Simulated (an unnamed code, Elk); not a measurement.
**Sr by two all-electron programs**

```yaml
crystal:
  lattice:
    - [0.00000, 3.03360, 3.03360]
    - [3.03360, 0.00000, 3.03360]
    - [3.03360, 3.03360, 0.00000]
  atoms:
    - { symbol: Sr, position: [0.00000, 0.00000, 0.00000] }
```

Structure from Materials Project entry mp-76 (possibly hypothetical), not relaxed further.

Methods: DFT, PBE, all-electron LAPW, scalar-relativistic (unnamed code); DFT, PBE, all-electron APW+lo, Dirac cores, scalar-relativistic bands (Elk 11.2.3 with local patches).

For LAPW: a Γ-centred 9×9×9 k mesh, Fermi–Dirac smearing of 0.03 eV, basis error target 0.25 meV/atom, no spin polarisation. Elk uses a Γ-centred 8×8×8 k mesh, Fermi–Dirac smearing of 0.0272 eV, R·Kmax = 8 on the mean sphere radius, lmax = 10; local orbitals for empty d or f shells were added to the species files.

Levels are in eV from the Fermi level of each run, named by the unnamed code's filling and matched by band index.

Question: Give the gap or its absence and band levels at some symmetry points as each program finds them.

Answer: Gap: none at this level of theory (metallic, semimetallic, or a small gap that the functional closes).
| quantity | unnamed code | Elk | difference |
| --- | --- | --- | --- |
| third level below zero at K (0.375, 0.375, 0.750) | -18.602 | -18.602 | 0.000 |
| highest filled level at K (0.375, 0.375, 0.750) | -0.069 | -0.067 | +0.002 |
| lowest empty level at K (0.375, 0.375, 0.750) | 0.249 | 0.252 | +0.003 |
| third level below zero at U (0.625, 0.250, 0.625) | -18.602 | -18.602 | 0.000 |
| highest filled level at U (0.625, 0.250, 0.625) | -0.069 | -0.067 | +0.002 |
| lowest empty level at U (0.625, 0.250, 0.625) | 0.249 | 0.252 | +0.003 |
| third level below zero at X (0.500, 0.000, 0.500) | -18.562 | -18.562 | 0.000 |
| highest filled level at X (0.500, 0.000, 0.500) | -0.608 | -0.606 | +0.002 |
| lowest empty level at X (0.500, 0.000, 0.500) | 0.377 | 0.379 | +0.002 |

Question: How closely do the listed levels (all under 8 eV) agree, and where least?

Answer: On average within 1 meV; the largest difference is 3 meV, for the lowest empty level at K (0.375, 0.375, 0.750). Mesh, smearing or basis can differ between the runs, so the differences give a measure of numerical error and don't rank the programs.

Wall-clock times: unnamed code, 2.7 s on one thread (processor not recorded). The unnamed code was a development build.
